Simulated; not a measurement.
The cell comes from COD entry 1523562, which wasn't checked; take it as a given geometry. The listed cell was then made from it by scaling, straining or moving an atom.

LuPd$_{3}$: DFT, LDA, all-electron LAPW, scalar-relativistic. What sets it apart from a plain run of this crystal: equal xx and yy strain of +2 %.

Command: `dft run input.yaml --threads 1 --pin off --max-ram 4096MiB --backend cpu --events-out ev --progress --plain --runs-dir out` The run took 2.7 min on 1 thread of Intel(R) Xeon(R) Platinum 8488C (Sapphire Rapids), with other jobs on the host, peak memory 1.4 GiB.

```yaml
crystal:
  lattice:
    - [4.10958, 0.0, 0.0]
    - [0.0, 4.10958, 0.0]
    - [0.0, 0.0, 4.029]
  atoms:
    - { symbol: Lu, position: [0.0, 0.0, 0.0] }
    - { symbol: Pd, position: [0.0, 0.5, 0.5] }
    - { symbol: Pd, position: [0.5, 0.0, 0.5] }
    - { symbol: Pd, position: [0.5, 0.5, 0.0] }
kpoints:
  mp_grid: { grid: [10, 10, 10] }
  band_path:
    path:
      - [0.0, 0.0, 0.0]
      - [0.0, 0.5, 0.0]
      - [0.5, 0.5, 0.0]
      - [0.0, 0.0, 0.0]
      - [0.0, 0.0, 0.5]
      - [0.0, 0.5, 0.5]
      - [0.5, 0.5, 0.5]
      - [0.0, 0.0, 0.5]
      - [0.0, 0.5, 0.0]
    npoints: 5
scf:
  occupations: { method: fermi_dirac, width: 0.05 }
hamiltonian:
  xc: lda
  pseudopotentials: { kind: all_electron, lapw: { basis_error: 0.001 } }
output:
  forces: true
  stress: true
  eigenvalues: true
```

Output (standing set-up lines are left out):

```
LAPW: plane waves up to 8.189 Å⁻¹, error target 1.0e-3 eV per atom; small_component_spin mean_spin; Pd in spheres of 1.402 Å, 28 of its electrons in bands, Dirac shells []; Lu in spheres of 1.476 Å, 41 of its electrons in bands, Dirac shells []
Crystal: 4 atoms, lattice volume = 68.044 Å³
Basis set: ecut = 255.52413405985726 eV, 619 PW (Γ), exchange–correlation at level 2
Symmetry: 16 space group operations
Space group: P4/mmm (ITA 123), of the structure as read, at distance tolerance 4.1e-5 Å
k-points: 126 of 1000
iter 1 solved again at ethr=6.97e-3 eV; its pass at ethr=1.00e-1 eV (dr2=8.72e0 eV) is discarded
SCF iter   1: F=—  HF=-807549.554233 eV  |F-HF|=—  |Δ(HF+E_count)|=         —  Δρ=8.44e-2  dr2=8.72e0  ethr=6.97e-3  ⟨swp⟩=2.0  Hψ=55822  notcnv=0
preconditioner: auto → Kerker (q_TF=auto, 3.019 Å⁻¹)  [metal: Δε(μ)=0.007 eV  Ē_g=12.362 eV  σ=0.050 eV  W_gap=0.04  n_scr=26 (ndim 8)  ℏωp=32.8 eV  f_vac=0.008  D(μ)=3.29/eV (n_scr^D=26)]
SCF iter   2: F=—  HF=-807550.055567 eV  |F-HF|=—  |Δ(HF+E_count)|=   5.01e-1  Δρ=4.61e-2  dr2=2.79e0  ethr=6.97e-3  ⟨swp⟩=2.7  Hψ=26523  notcnv=0
iter 3 solved again at ethr=5.64e-5 eV; its pass at ethr=2.23e-3 eV (dr2=7.05e-2 eV) is discarded
SCF iter   3: F=—  HF=-807543.050715 eV  |F-HF|=—  |Δ(HF+E_count)|=    7.00e0  Δρ=9.10e-3  dr2=7.05e-2  ethr=5.64e-5  ⟨swp⟩=2.0  Hψ=46662  notcnv=0
SCF iter   4: F=—  HF=-807542.977074 eV  |F-HF|=—  |Δ(HF+E_count)|=         —  Δρ=6.93e-3  dr2=3.17e-2  ethr=5.64e-5  ⟨swp⟩=2.0  Hψ=28110  notcnv=0
the basis was enlarged: its passes take 488.7 KiB over the memory plan, 1 of 1 planned eigensolver slots
SCF iter   5: F=—  HF=-807542.978659 eV  |F-HF|=—  |Δ(HF+E_count)|=   1.59e-3  Δρ=4.14e-3  dr2=1.82e-2  ethr=2.54e-5  ⟨swp⟩=2.0  Hψ=27614  notcnv=0
SCF iter   6: F=—  HF=-807542.964512 eV  |F-HF|=—  |Δ(HF+E_count)|=   1.41e-2  Δρ=3.08e-3  dr2=8.53e-3  ethr=1.45e-5  ⟨swp⟩=2.0  Hψ=27485  notcnv=0
SCF iter   7: F=—  HF=-807542.969978 eV  |F-HF|=—  |Δ(HF+E_count)|=   5.47e-3  Δρ=2.81e-3  dr2=1.10e-2  ethr=6.82e-6  ⟨swp⟩=2.0  Hψ=27080  notcnv=0  recentre
SCF iter   8: F=—  HF=-807542.964506 eV  |F-HF|=—  |Δ(HF+E_count)|=   5.47e-3  Δρ=5.43e-4  dr2=1.67e-4  ethr=6.82e-6  ⟨swp⟩=2.0  Hψ=25095  notcnv=0
SCF iter   9: F=—  HF=-807542.964450 eV  |F-HF|=—  |Δ(HF+E_count)|=   5.57e-5  Δρ=2.71e-4  dr2=2.24e-5  ethr=1.34e-7  ⟨swp⟩=2.0  Hψ=27587  notcnv=0
SCF iter  10: F=—  HF=-807542.964433 eV  |F-HF|=—  |Δ(HF+E_count)|=   1.70e-5  Δρ=1.01e-4  dr2=5.59e-6  ethr=1.79e-8  ⟨swp⟩=2.0  Hψ=27587  notcnv=0
SCF iter  11: F=—  HF=-807542.964434 eV  |F-HF|=—  |Δ(HF+E_count)|=   3.54e-7  Δρ=2.71e-5  dr2=7.61e-7  ethr=4.47e-9  ⟨swp⟩=2.0  Hψ=27587  notcnv=0
SCF iter  12: F=—  HF=-807542.964433 eV  |F-HF|=—  |Δ(HF+E_count)|=   1.98e-8  Δρ=9.22e-6  dr2=6.95e-8  ethr=6.09e-10  ⟨swp⟩=2.0  Hψ=27587  notcnv=0
SCF iter  13: F=-807542.964433 eV  HF=-807542.964433 eV  |F-HF|=4.24e-8  |Δ(HF+E_count)|=   1.63e-7  Δρ=3.69e-6  dr2=1.05e-8  ethr=5.56e-11  ⟨swp⟩=2.0  Hψ=27587  notcnv=0
SCF 1 converged in 13 iterations: F = -807542.964433 eV  dr2 = 1.05e-8
NSCF: frozen V_eff on 41 k-points
SCF converged after 13 iterations
Free energy (F): -807542.964433 eV
Harris-Foulkes:  -807542.964433 eV  (|F-HF|=4.24e-8)
Internal energy: -807542.948236 eV  (E = F + TS)
E sigma→0 (E₀):  -807542.956335 eV
Entropy (-TS):   -0.016197 eV (-4.049 meV/atom)
Fermi energy:    19.852979 eV
--- Per-component energies (eV) ---
  E_band       = -13006.542552
  E_kinetic    = 868487.653696
  E_xc         = -19347.474233
  E_electrostatic = -1656683.127699  (all electrons and nuclei)
  E_smearing   = -0.016197  (= −TS)
  E_closure    = 0.000000  (closes the sum)
  E_atoms      = -807519.148097  (free atoms, spherical and without spin; not in F)
  Σ components = -807542.964433   (vs F -807542.964433, Δ=0.00e0)
  Basis errors (estimates in eV, not in F): energy 2.4e-4 per atom: plane waves 2.0e-4 (1.0e-4 summed), levels above the bands 6.8e-112, relativity 4.6e-9, radial functions 3.8e-5, core shells 3.1e-8; eigenvalues (radial functions only) 1.9e-6; not estimated: angular momenta, meshes, grids; target (lapw.basis_error) 1.0e-3; muffin-tin radii Pd 1.402 Å, Lu 1.476 Å
--- Forces (eV/Å), atoms counted from 1 ---
  atom   1  Lu    -0.00000000     0.00000000     0.00000000
  atom   2  Pd    -0.00000000    -0.00000000     0.00000000
  atom   3  Pd    -0.00000000    -0.00000000    -0.00000000
  atom   4  Pd    -0.00000000    -0.00000000    -0.00000000
  max |Σ_I F_I| component: 1.40e-29 eV/Å
--- Stress (GPa, compression-positive) ---
      -11.932468      -0.000000      -0.000000
       -0.000000     -11.932468      -0.000000
       -0.000000      -0.000000     -10.635618
  P = ⅓ Tr σ = -11.5002 GPa (-115.002 kbar)
--- Band table (eV; the first three rows and the last of 126) ---
  k-point 0: bands = ["-331.2966", "-331.2950", "-331.2950", "-304.4884", "-304.4884", "-304.4812", "-304.4812", "-304.4629", "-304.4549", "-304.4378", "-304.4378", "-304.4355", "-304.4355", "-304.4172", "-304.4172", "-304.3995", "-304.3995", "-304.3789", "-165.7890", "-165.7872", "-165.7861", "-165.7861", "-165.7852", "-63.8138", "-63.7913", "-63.7686", "-35.3874", "-29.6977", "-29.6910", "-29.6910", "-29.6364", "-29.6185", "-29.6185", "-29.4810", "-29.4810", "-29.4670", "-6.1123", "-6.1123", "-6.1118", "13.1501", "15.2563", "15.2650", "15.3610", "15.6477", "15.6596", "15.6596", "15.7865", "15.7865", "15.7871", "15.7986", "15.7986", "15.7991", "15.8029", "17.6616", "17.6616", "17.7990", "18.8828", "19.0239", "19.4800", "19.8276", "19.9329", "19.9329", "23.1985", "23.1985", "23.5523", "23.7269", "23.8465", "26.1770", "26.2992", "26.2992", "30.5754", "30.8269", "30.8269", "31.0733", "32.3150"]
  k-point 1: bands = ["-331.2966", "-331.2950", "-331.2950", "-304.4884", "-304.4884", "-304.4812", "-304.4812", "-304.4629", "-304.4549", "-304.4378", "-304.4378", "-304.4355", "-304.4355", "-304.4172", "-304.4172", "-304.3995", "-304.3995", "-304.3789", "-165.7890", "-165.7872", "-165.7861", "-165.7861", "-165.7852", "-63.8133", "-63.7913", "-63.7690", "-35.3875", "-29.6945", "-29.6892", "-29.6892", "-29.6366", "-29.6184", "-29.6184", "-29.4830", "-29.4830", "-29.4702", "-6.1198", "-6.1131", "-6.1131", "13.2768", "15.3071", "15.3426", "15.4212", "15.6512", "15.7006", "15.7006", "15.7869", "15.7869", "15.7903", "15.8121", "15.8173", "15.8173", "15.8393", "17.6987", "17.6987", "17.7475", "18.8950", "18.9639", "19.4185", "19.7169", "19.7169", "19.8278", "22.6054", "23.2135", "23.2135", "23.6659", "24.3764", "26.1452", "26.3347", "26.3347", "30.2742", "30.7123", "31.1222", "31.1222", "32.7346"]
  k-point 2: bands = ["-331.2966", "-331.2950", "-331.2950", "-304.4884", "-304.4884", "-304.4812", "-304.4812", "-304.4629", "-304.4549", "-304.4378", "-304.4378", "-304.4355", "-304.4355", "-304.4172", "-304.4172", "-304.3995", "-304.3995", "-304.3789", "-165.7890", "-165.7872", "-165.7861", "-165.7861", "-165.7852", "-63.8121", "-63.7913", "-63.7702", "-35.3877", "-29.6859", "-29.6842", "-29.6842", "-29.6371", "-29.6180", "-29.6180", "-29.4884", "-29.4884", "-29.4790", "-6.1407", "-6.1152", "-6.1152", "13.6456", "15.4265", "15.5484", "15.5845", "15.6562", "15.7437", "15.7437", "15.7831", "15.7831", "15.8156", "15.8678", "15.9505", "15.9572", "15.9572", "17.6010", "17.7957", "17.7957", "18.7948", "18.9239", "19.2039", "19.2039", "19.2395", "19.8284", "21.3018", "23.0901", "23.0901", "23.4965", "24.6295", "26.0653", "26.6357", "26.6357", "29.2692", "30.8461", "31.6156", "31.6156", "32.4744"]
  k-point 125: bands = ["-331.2966", "-331.2950", "-331.2950", "-304.4884", "-304.4884", "-304.4812", "-304.4812", "-304.4629", "-304.4549", "-304.4378", "-304.4378", "-304.4355", "-304.4355", "-304.4172", "-304.4172", "-304.3995", "-304.3995", "-304.3789", "-165.7890", "-165.7872", "-165.7861", "-165.7861", "-165.7852", "-63.7999", "-63.7999", "-63.7735", "-35.3850", "-29.7184", "-29.7111", "-29.7111", "-29.6613", "-29.5823", "-29.5565", "-29.5565", "-29.4606", "-29.4369", "-6.1597", "-6.1480", "-6.1480", "15.2533", "15.3692", "15.3740", "15.3740", "15.7799", "15.7899", "15.7929", "15.7929", "15.7988", "15.8007", "15.8007", "17.1040", "17.1838", "17.1838", "17.7982", "17.7982", "17.8798", "17.9640", "18.1284", "19.5677", "19.5677", "19.6275", "20.7737", "21.3891", "21.3891", "21.4116", "22.6886", "22.6886", "22.8179", "25.9375", "25.9658", "27.9102", "30.2724", "30.4763", "30.4763", "34.6903"]
```

Spin polarisation is left out, and whether a magnetic state lies lower isn't shown here.
